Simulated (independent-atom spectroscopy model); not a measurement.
Electron-excited X-ray lines of BaEu₂NiO₅

Material: BaEu₂NiO₅, density 7.518 g/cm³ (from a cell in the Crystallography Open Database). Simulated for a thin foil from relativistic binary-encounter-Bethe cross sections with tabulated yields, Coster-Kronig feeding and branching; no absorption or detector response. Only a fixed set of main lines is modelled (Kα, Kβ; from Sc Lℓ, Lη, Lα, Lβ1-4,6,15, Lγ1-3; from Gd Mα and Mβ, which are rough), and Siegbahn partners within 80 eV are merged at their weighted mean. Lines under 0.5 % are left out.

Conditions: 120 keV beam, spectrum up to 40 keV.

```
energy (keV)  assignment  relative intensity
       0.525     O Kα1,2               100.0
       0.743       Ni Lℓ                 2.6
       0.760       Ni Lη                0.66
       0.851    Ni Lα1,2                35.2
       0.868      Ni Lβ1                 9.7
       0.940    Ni Lβ3,4                 1.9
       3.954       Ba Lℓ                 1.3
       4.465    Ba Lα1,2                33.5
       4.827      Ba Lβ1                14.9
       4.897    Ba Lβ3,4                 5.8
       5.157   Ba Lβ2,15                 5.3
       5.177       Eu Lℓ                 2.8
       5.531      Ba Lγ1                 2.4
       5.804    Ba Lγ2,3                 1.3
       5.817       Eu Lη                0.81
       5.843    Eu Lα1,2                68.0
       6.438      Eu Lβ4                 4.5
       6.457      Eu Lβ1                30.0
       6.571      Eu Lβ3                 6.5
       6.617      Eu Lβ6                0.65
       6.844   Eu Lβ2,15                11.4
       7.472    Ni Kα1,2                34.4
       7.484      Eu Lγ1                 5.2
       7.784    Eu Lγ2,3                 2.6
       8.265    Ni Kβ1,3                 4.7
      31.817      Ba Kα2                 1.8
      32.194      Ba Kα1                 3.3
      36.353    Ba Kβ1,3                0.98
```

Q: How do the shares of the listed intensity compare with the atomic fractions?

A: Eu: 33.8 % of the intensity, 22.2 % of the atoms; O: 25.5 % of the intensity, 55.6 % of the atoms; Ni: 22.7 % of the intensity, 11.1 % of the atoms; Ba: 18.0 % of the intensity, 11.1 % of the atoms. Ionisation cross sections and fluorescence yields differ from line to line.
